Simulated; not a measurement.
**InTe: electrostatic potential with PBE**

The system is InTe.

```xyz
2
Lattice="0.0000 3.1600 3.1600 3.1600 0.0000 3.1600 3.1600 3.1600 0.0000" Properties=species:S:1:pos:R:3 pbc="T T T"
Te    3.1600    3.1600    3.1600
In    0.0000    0.0000    0.0000
```

The cell isn't the ideal one: volume scaled by 1.08.

```yaml
Program: an electronic-structure code
Task: electrostatic potential
Functional: PBE
Potentials_or_basis: built-in PAW large core
Cutoff: "420 eV (not typed: the program's choice for these potentials)"
k_mesh: 8 × 8 × 8
Occupations: gaussian, width 0.1 eV
Spin: no spin polarisation
```

- Pressure: -0.5 GPa
- Band gap on the k mesh: none (metal or under the smearing width)

Levels at points of the mesh, in eV from the Fermi level:
| k point | band 7 | band 8 | band 9 | band 10 | band 11 | band 12 | band 13 | band 14 |
| --- | --- | --- | --- | --- | --- | --- | --- | --- |
| (0.00, 0.00, 0.00) | -2.55 | -1.53 | -1.53 | -1.53 | 5.09 | 5.09 | 5.09 | 5.58 |
| (0.00, 0.00, -0.50) | -6.57 | -1.32 | -1.32 | 1.15 | 1.78 | 2.01 | 2.01 | 8.41 |
| (0.00, -0.50, -0.50) | -4.80 | -3.98 | -3.00 | -3.00 | 2.96 | 6.46 | 6.46 | 7.49 |

It took 1.6 s on 1 thread of Intel(R) Xeon(R) Platinum 8488C (Sapphire Rapids), on a shared host, peak memory 0.39 GiB.

Caveat: this set keeps more shells in the core, which shifts pressures and gaps. Spin-orbit coupling is left out, which matters for the levels of Te.
